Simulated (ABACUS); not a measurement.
Input of an ABACUS 3.10.1 run:

INPUT

```
INPUT_PARAMETERS
suffix              BW
calculation         scf
basis_type          pw
pseudo_dir          ./
symmetry            1
dft_functional      pbe
ecutwfc             76
pseudo_rcut         10
nspin               1
nbands              21
ks_solver           dav
smearing_method     fd
smearing_sigma      0.00367493
scf_thr             1e-08
scf_nmax            100
mixing_type         broyden
mixing_beta         0.7
cal_force           1
cal_stress          1
kpar                4
```

The input STRU:

```
ATOMIC_SPECIES
W 183.8400 W.upf
B 10.8100 B.upf

LATTICE_CONSTANT
1.8897261246

LATTICE_VECTORS
1.5809060600 -4.2411156800 0.0000000000
1.5809060600 4.2411156800 0.0000000000
0.0000000000 0.0000000000 3.0951265000

ATOMIC_POSITIONS
Direct

W
0.0
2
0.1497770000 0.8565050000 0.2551790000 1 1 1
0.8530640000 0.1296130000 0.7457740000 1 1 1

B
0.0
2
0.4425110000 0.5563160000 0.2482790000 1 1 1
0.5411400000 0.4303400000 0.7384730000 1 1 1
```

KPT

```
K_POINTS
0
Gamma
9 9 9 0 0 0
```

Potentials or basis: PseudoDojo NC SR 0.4.1 PBE standard, plane waves.

The run is started by

```sh
$ OMP_NUM_THREADS=1 mpirun -np 4 abacus > log
```

Question: Predict the pressure.

Answer: 5.7 GPa.

Question: Estimate the band gap on the k mesh.

Answer: None (metal or under the smearing width).

Forces on the atoms (eV/Å):
```
W   -0.555 -0.376 -0.544
W    0.187  1.119  0.199
B   -0.132  0.257 -0.221
B    0.500 -1.000  0.566
```

Caveat: there are fewer bands than atomic start orbitals, so a level may be missed at k points of high symmetry. The run has no spin-orbit coupling, so splittings on W are missing.

Timing: the PBE single point behind this (4 atoms in its input) needed 2.6 min of wall time on 4 MPI ranks of Intel Xeon Platinum 8259CL (Skylake/Cascade Lake). The host was shared with other jobs, which can slow a run.
